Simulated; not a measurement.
**Se under changes of volume**

One of the cells (27.261 Å³/atom); the others are scaled copies at fixed shape and fractional positions:

```xyz
3
Lattice="4.3662 0.0000 0.0000 -2.1831 3.7812 0.0000 0.0000 0.0000 4.9536" Properties=species:S:1:pos:R:3 pbc="T T T"
Se    1.6910    2.9289    0.0000
Se   -0.4921    0.8523    3.3024
Se    0.9841    0.0000    1.6512
```

- Program: an electronic-structure code
- Functional: r2SCAN
- Potentials or basis: all-electron LAPW, scalar-relativistic
- Cutoff: 299 eV (chosen from the basis error)
- Basis error allowed: 0.002 eV/atom
- k mesh: 7 × 7 × 6
- Occupations: fermi-dirac, width 0.05 eV
- Spin: no spin polarisation

| volume (Å³/atom) | energy over the lowest point (meV/atom) | pressure (GPa) | gap on the mesh (eV) | largest force (eV/Å) |
| --- | --- | --- | --- | --- |
| 25.625 | 37.54 | 5.7 | 1.41 | 0.730 |
| 26.170 | 20.92 | 4.1 | 1.43 | 0.489 |
| 26.716 | ? | ? | ? | ? |
| 27.261 | 2.64 | 1.4 | 1.47 | 0.057 |
| 27.806 | 0.00 | 0.2 | 1.44 | 0.137 |
| 28.351 | 1.10 | -0.8 | 1.42 | 0.317 |
| 28.896 | 5.60 | -1.8 | 1.39 | 0.485 |

**Question.** What does the run at 26.716 Å³/atom give?

**Answer.** Energy over the lowest point 9.47 meV/atom; pressure 2.7 GPa; gap on the mesh 1.45 eV; largest force 0.266 eV/Å.

Worked out: A Birch-Murnaghan fit of order 3 (a polynomial in V^(-2/3)) to the other rows has its minimum at 27.91 Å³/atom with B0 = V·E''(V) = 55 GPa and B' = 4.4 at fixed shape and positions, which overstates the stiffness. It gives 9.45 meV/atom at 26.716 Å³/atom, against the run's 9.47, and -dE/dV = 2.7 GPa, against 2.7. A parabola through the other rows of the gap, of slope 0.464 eV per unit of ln V there, gives 1.46 eV, against the run's 1.45.

Energies are extrapolated to zero smearing.

Caveats: an odd mesh through Γ misses points on the zone boundary, where band edges often lie. Spin-orbit coupling on Se is left out.

Time and hardware: 7 timed runs behind this (r2SCAN single point; inputs of 3 atoms) took 31 to 35 s of wall time each (median 32 s), on 2 threads of Arm Neoverse V2. Launch command: `dft run input.yaml --threads 2 --pin off --max-ram 8192MiB --backend cpu --events-out ev --progress --plain --runs-dir out`. The hosts were shared, so the times are rough. The program was a development build.
